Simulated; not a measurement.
## A disordered cell of CsEuCl3 beside its crystal

All numbers are calculated (PBE, collinear spin, no spin-orbit coupling; PAW set soft_2, 420 eV), not measured. The crystal was solved on a k mesh of 4×4×4 points, the disordered cell on 2×2×2.

The crystal, relaxed (space group 99):

```cif
data_structure
_symmetry_space_group_name_H-M 'P4mm'
_symmetry_Int_Tables_number 99
_cell_length_a 5.6792
_cell_length_b 5.6792
_cell_length_c 5.6784
_cell_angle_alpha 90.000
_cell_angle_beta 90.000
_cell_angle_gamma 90.000
_cell_volume 183.15
loop_
_atom_site_label
_atom_site_type_symbol
_atom_site_symmetry_multiplicity
_atom_site_Wyckoff_symbol
_atom_site_fract_x
_atom_site_fract_y
_atom_site_fract_z
_atom_site_occupancy
Cs1 Cs 1 a 0.00000 0.00000 0.00111 1
Eu1 Eu 1 b 0.50000 0.50000 0.49747 1
Cl1 Cl 1 b 0.50000 0.50000 0.99698 1
Cl2 Cl 2 c 0.00000 0.50000 0.49522 1
```

15 atoms were packed at random into a cubic cell of 15 % more volume than the crystal, run there for 534 fs with a thermostat set to 1839 K, cooled for 444 fs (to 430 K at the end) and relaxed with the volume free. That is too short for the atoms to find their places (mean square shift in the hot run: Cs 0.7, Eu 0.2, Cl 2.0 Å²), so the result is one frozen random packing, not an equilibrated glass.

| neighbours | within (Å) | crystal, mean (range) | disordered, mean (range) | mean distance, crystal (Å) | mean distance, disordered (Å) |
| --- | --- | --- | --- | --- | --- |
| Cl around Eu | 3.69 | 6.0 | 6.0 | 2.84 | 2.94 |
| Cl around Cs | 5.19 | 12.0 | 6.0 (5 to 7) | 4.02 | 3.59 |

The disordered cell lies 0.08 eV an atom above the crystal and takes 21 % more volume. That lies within a few per cent of the volume it was packed at and isn't the density of an equilibrated glass. Its gap on the mesh is 0.65 eV, against 0.62 eV in the crystal. Bader charges: Cs 0.84 to 0.87 e, Eu 1.55 to 1.56 e, Cl -0.82 to -0.79 e.

The disordered cell:

```
CsEuCl3 disordered
1.0
     8.7283    0.0000    0.0000
     0.0000    8.7283    0.0000
     0.0000    0.0000    8.7283
Cl Cs Eu
9 3 3
Direct
  0.9439 0.4989 0.6084
  0.1787 0.6586 0.9055
  0.6812 0.9025 0.8626
  0.4201 0.4788 0.2740
  0.6056 0.4732 0.8395
  0.1154 0.1586 0.8308
  0.2736 0.9133 0.2088
  0.8724 0.1923 0.1530
  0.8168 0.6648 0.1552
  0.4767 0.1819 0.0284
  0.1513 0.2405 0.4409
  0.6388 0.6929 0.5198
  0.9886 0.9162 0.0167
  0.4816 0.6919 0.0444
  0.9307 0.4331 0.9176
```

Caveats: 4f shell without a U, which puts 4f levels too near the Fermi level; open f or d shells may hold a state above the lowest; the cell was held cubic, which leaves uneven stresses of up to 0.8 GPa; so small a difference in energy isn't settled by these runs; one small cell; the crystal itself isn't shown to be the stable phase.

Wall times, where recorded: PBE cell relaxation (3 runs, 5 to 15 atoms), 12 to 48 s each; PBE single point (15 atoms), 36 s; PBE dynamics run (2 runs, 15 atoms), 6.6 to 8.7 min each. They ran on 8 threads of Arm Neoverse V1. Launch command: `dft run input.yaml --threads 8 --pin off --max-ram 14336MiB --backend cpu --events-out ev --progress --plain --runs-dir out`. Each time covers all that its run computed. The hosts were shared with other jobs. The program was a development build.
